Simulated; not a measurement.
## Te4Mo3 at a changed volume: Field gradients at the nuclei

The cell is a diffraction structure from the COD, relaxed with PBE at fixed cell and then changed (volume scaled by 0.98, ions relaxed).

```cif
data_Te4Mo3
_symmetry_space_group_name_H-M 'R-3:H'
_symmetry_Int_Tables_number 148
_cell_length_a 10.1107
_cell_length_b 10.1107
_cell_length_c 11.5956
_cell_angle_alpha 90.000
_cell_angle_beta 90.000
_cell_angle_gamma 120.000
loop_
_atom_site_label
_atom_site_type_symbol
_atom_site_symmetry_multiplicity
_atom_site_Wyckoff_symbol
_atom_site_fract_x
_atom_site_fract_y
_atom_site_fract_z
Te1 Te 6 c 0.0000 0.0000 0.2949
Te3 Te 18 f 0.2933 0.3307 0.5810
Mo Mo 18 f 0.5240 0.3525 0.4329
```

One atom of each set is listed; the run and its k-mesh use a cell of 14 atoms with edges of 7.00, 7.00, 7.00 Å.

Method: Kohn–Sham DFT, PBE, plane waves and PAW, scalar-relativistic, 420 eV cutoff, Γ-centred 5×5×5 k-points, Fermi–Dirac smearing 0.05 eV.

Conventions: |V_zz| ≥ |V_yy| ≥ |V_xx|, η = (V_xx − V_yy)/V_zz, C_Q = eQV_zz/h.

97Mo: I = 5/2, Q = 255.0 mb. Q values from Pyykkö, Mol. Phys. 116, 1328 (2018).

| site | atoms | first shell | V_zz (10²¹ V/m²) | η | C_Q (MHz) |
| --- | --- | --- | --- | --- | --- |
| Te1 | 2 | 3 Mo at 2.74 Å | -8.63 | 0.00 | – |
| Te3 | 6 | 4 Mo at 2.72–2.81 Å | 11.49 | 0.83 | – |
| Mo | 6 | 4 Mo at 2.68–2.78 Å, 5 Te at 2.72–2.81 Å | 3.77 | 0.40 | 23.3 |

An axis of threefold or higher order runs through Te1, so V_zz lies along it and η is zero.

Te has no stable isotope with a ground-state quadrupole moment in the table, so no C_Q is given.

The run finds no gap above 0.1 eV (a metal, or nearly one), so the gradients can move by 10 % or more with the k-mesh. Without spin–orbit coupling the gradients at and beside Te can be off by some per cent, at some sites by more.

The relaxation (4 steps) took 31 s of wall time (2 min of CPU time) and 1.7 GiB at its peak, on 4 threads of Intel Xeon 6975P-C (Granite Rapids) (x86_64; 16 cores open to the job, memory cap 8.0 GiB, no GPU), a shared host with a load of 0.1 a core.
